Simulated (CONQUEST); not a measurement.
Crystal: HfS2.

```
Hf S
1.0
     3.63966    0.00000    0.00000
     0.00000    6.05556    0.00000
     0.00000    0.00000    6.30408
Hf S
2 4
Cartesian
  1.7275 0.0450 3.1495
  3.5473 0.0450 6.3016
  1.7590 1.4418 1.0423
  3.5788 1.4418 4.1944
  1.8114 4.5768 5.2114
  3.6312 4.5768 2.0594
```

The cell is a database's computed one.

The cell isn't the ideal one: atoms moved at random, drawn with an rms of 0.05 Å.

Base run:

```yaml
Program: CONQUEST 1.3
Functional: PBE
Potentials_or_basis: PseudoDojo NC PBE, DZP, multi-site functions of range 5 bohr, grid cutoff 120 Ha
k_mesh: 7 × 5 × 4
Occupations: fermi-dirac, width 0.05 eV
Spin: no spin polarisation
```

Its results: band gap on the k mesh 0.24 eV; pressure 1.2 GPa; largest force 0.869 eV/Å.

**Question.** After a change of settings the same cell gave: band gap on the k mesh 0.70 eV; pressure -6.1 GPa; largest force 1.832 eV/Å. Which change was it?
A. potentials or basis from PseudoDojo NC PBE, DZP, multi-site functions of range 5 bohr, grid cutoff 120 Ha to PseudoDojo NC PBE, DZP, multi-site functions of range 3 bohr, grid cutoff 120 Ha
B. potentials or basis from PseudoDojo NC PBE, DZP, multi-site functions of range 5 bohr, grid cutoff 120 Ha to PseudoDojo NC PBE, DZP, multi-site functions of range 12 bohr, grid cutoff 120 Ha
C. potentials or basis from PseudoDojo NC PBE, DZP, multi-site functions of range 5 bohr, grid cutoff 120 Ha to PseudoDojo NC PBE, DZP, grid cutoff 120 Ha
D. potentials or basis from PseudoDojo NC PBE, DZP, multi-site functions of range 5 bohr, grid cutoff 120 Ha to PseudoDojo NC PBE, DZP, grid cutoff 200 Ha

**Answer.** A.

Caveats: multi-site functions contract the basis, which raises the energy a little and makes forces and stress less exact; spin-orbit coupling is left out, which moves the levels of the heavy elements; an odd mesh through Γ misses points on the zone boundary, where band edges often lie; the basis of atomic orbitals isn't converged, which shifts pressures, moduli and gaps.

Cost: 15 timed runs behind this (PBE single point) needed 18 s to 3.7 min of wall time each (median 92 s), on one thread of various AMD EPYC and Intel Xeon processors. Launch command: `Conquest`. The hosts were shared with other jobs.
